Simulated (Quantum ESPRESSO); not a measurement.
Wanted: the native input for a Quantum ESPRESSO 7.5 run.

```
Task                : band structure
Functional          : PBE
Potentials or basis : SSSP 1.3 efficiency PBE
Cutoff              : 748 eV
Density cutoff      : 5987 eV
k mesh              : 9 × 9 × 9
Occupations         : fermi-dirac, width 0.05 eV
Spin                : no spin polarisation
Mixing beta         : 0.5
Most SCF iterations : 120
SCF threshold       : 4e-10 Ry
```

Crystal: BeSe.

```
Se Be
1.0
     0.00000    2.53500    2.53500
     2.53500    0.00000    2.53500
     2.53500    2.53500    0.00000
Se Be
1 1
Direct
  0.75000 0.75000 0.75000
  0.00000 0.00000 0.00000
```

These files were run (other wordings do the same):

pw.in

```
&CONTROL
  calculation = 'scf'
  prefix = 'pwscf'
  outdir = './tmp'
  pseudo_dir = './pseudo'
  tprnfor = .true.
  tstress = .true.
  disk_io = 'low'
/
&SYSTEM
  ibrav = 0
  nat = 2
  ntyp = 2
  ecutwfc = 55
  ecutrho = 440
  nbnd = 10
  occupations = 'smearing'
  smearing = 'fd'
  degauss = 0.00367493
/
&ELECTRONS
  conv_thr = 4d-10
  electron_maxstep = 120
  mixing_beta = 0.5
/
ATOMIC_SPECIES
Se    78.9710 Se_pbe_v1.uspp.F.UPF
Be     9.0122 be_pbe_v1.4.uspp.F.UPF
CELL_PARAMETERS angstrom
   0.0000000000    2.5350000000    2.5350000000
   2.5350000000    0.0000000000    2.5350000000
   2.5350000000    2.5350000000    0.0000000000
ATOMIC_POSITIONS crystal
Se     0.7500000000    0.7500000000    0.7500000000
Be     0.0000000000    0.0000000000    0.0000000000
K_POINTS automatic
9 9 9 0 0 0
```

bands.in

```
&CONTROL
  calculation = 'bands'
  prefix = 'pwscf'
  outdir = './tmp'
  pseudo_dir = './pseudo'
  disk_io = 'low'
  verbosity = 'high'
/
&SYSTEM
  ibrav = 0
  nat = 2
  ntyp = 2
  ecutwfc = 55
  ecutrho = 440
  nbnd = 10
  occupations = 'smearing'
  smearing = 'fd'
  degauss = 0.00367493
/
&ELECTRONS
  conv_thr = 1d-08
  electron_maxstep = 120
  mixing_beta = 0.5
  diago_full_acc = .true.
  startingwfc = 'random'
/
ATOMIC_SPECIES
Se    78.9710 Se_pbe_v1.uspp.F.UPF
Be     9.0122 be_pbe_v1.4.uspp.F.UPF
CELL_PARAMETERS angstrom
   0.0000000000    2.5350000000    2.5350000000
   2.5350000000    0.0000000000    2.5350000000
   2.5350000000    2.5350000000    0.0000000000
ATOMIC_POSITIONS crystal
Se     0.7500000000    0.7500000000    0.7500000000
Be     0.0000000000    0.0000000000    0.0000000000
K_POINTS crystal
60
 0.0000000000  0.0000000000  0.0000000000 1
 0.0625000000  0.0000000000  0.0625000000 1
 0.1250000000  0.0000000000  0.1250000000 1
 0.1875000000  0.0000000000  0.1875000000 1
 0.2500000000  0.0000000000  0.2500000000 1
 0.3125000000  0.0000000000  0.3125000000 1
 0.3750000000  0.0000000000  0.3750000000 1
 0.4375000000  0.0000000000  0.4375000000 1
 0.5000000000  0.0000000000  0.5000000000 1
 0.5000000000  0.0625000000  0.5625000000 1
 0.5000000000  0.1250000000  0.6250000000 1
 0.5000000000  0.1875000000  0.6875000000 1
 0.5000000000  0.2500000000  0.7500000000 1
 0.4375000000  0.3125000000  0.7500000000 1
 0.3750000000  0.3750000000  0.7500000000 1
 0.3375000000  0.3375000000  0.6750000000 1
 0.3000000000  0.3000000000  0.6000000000 1
 0.2625000000  0.2625000000  0.5250000000 1
 0.2250000000  0.2250000000  0.4500000000 1
 0.1875000000  0.1875000000  0.3750000000 1
 0.1500000000  0.1500000000  0.3000000000 1
 0.1125000000  0.1125000000  0.2250000000 1
 0.0750000000  0.0750000000  0.1500000000 1
 0.0375000000  0.0375000000  0.0750000000 1
 0.0000000000  0.0000000000  0.0000000000 1
 0.0625000000  0.0625000000  0.0625000000 1
 0.1250000000  0.1250000000  0.1250000000 1
 0.1875000000  0.1875000000  0.1875000000 1
 0.2500000000  0.2500000000  0.2500000000 1
 0.3125000000  0.3125000000  0.3125000000 1
 0.3750000000  0.3750000000  0.3750000000 1
 0.4375000000  0.4375000000  0.4375000000 1
 0.5000000000  0.5000000000  0.5000000000 1
 0.5250000000  0.4500000000  0.5250000000 1
 0.5500000000  0.4000000000  0.5500000000 1
 0.5750000000  0.3500000000  0.5750000000 1
 0.6000000000  0.3000000000  0.6000000000 1
 0.6250000000  0.2500000000  0.6250000000 1
 0.5833333333  0.2500000000  0.6666666667 1
 0.5416666667  0.2500000000  0.7083333333 1
 0.5000000000  0.2500000000  0.7500000000 1
 0.5000000000  0.2857142857  0.7142857143 1
 0.5000000000  0.3214285714  0.6785714286 1
 0.5000000000  0.3571428571  0.6428571429 1
 0.5000000000  0.3928571429  0.6071428571 1
 0.5000000000  0.4285714286  0.5714285714 1
 0.5000000000  0.4642857143  0.5357142857 1
 0.5000000000  0.5000000000  0.5000000000 1
 0.4821428571  0.4821428571  0.5357142857 1
 0.4642857143  0.4642857143  0.5714285714 1
 0.4464285714  0.4464285714  0.6071428571 1
 0.4285714286  0.4285714286  0.6428571429 1
 0.4107142857  0.4107142857  0.6785714286 1
 0.3928571429  0.3928571429  0.7142857143 1
 0.3750000000  0.3750000000  0.7500000000 1
 0.6250000000  0.2500000000  0.6250000000 1
 0.5937500000  0.1875000000  0.5937500000 1
 0.5625000000  0.1250000000  0.5625000000 1
 0.5312500000  0.0625000000  0.5312500000 1
 0.5000000000  0.0000000000  0.5000000000 1
```

Potentials or basis: SSSP 1.3 efficiency PBE.

Run with:

```sh
$ OMP_NUM_THREADS=1 mpirun -n 2 pw.x -nk 2 -in pw.in > pw.out
$ OMP_NUM_THREADS=1 mpirun -n 2 pw.x -nk 2 -in bands.in > bands.out
```

Results of the run:

```
Pressure                : 5.6 GPa
Band gap on the k mesh  : 2.61 eV, indirect (least direct gap 4.70 eV)
Band gap along the path : 2.52 eV, indirect (least direct gap 4.70 eV)
```

Caveat: some levels on the path didn't converge; the mesh misses the band edges, which the band path finds closer together.

It took 11 s on 2 MPI ranks on AMD EPYC 9R45 96-Core Processor (Zen 5) (shared host), peak memory 0.28 GiB a rank.
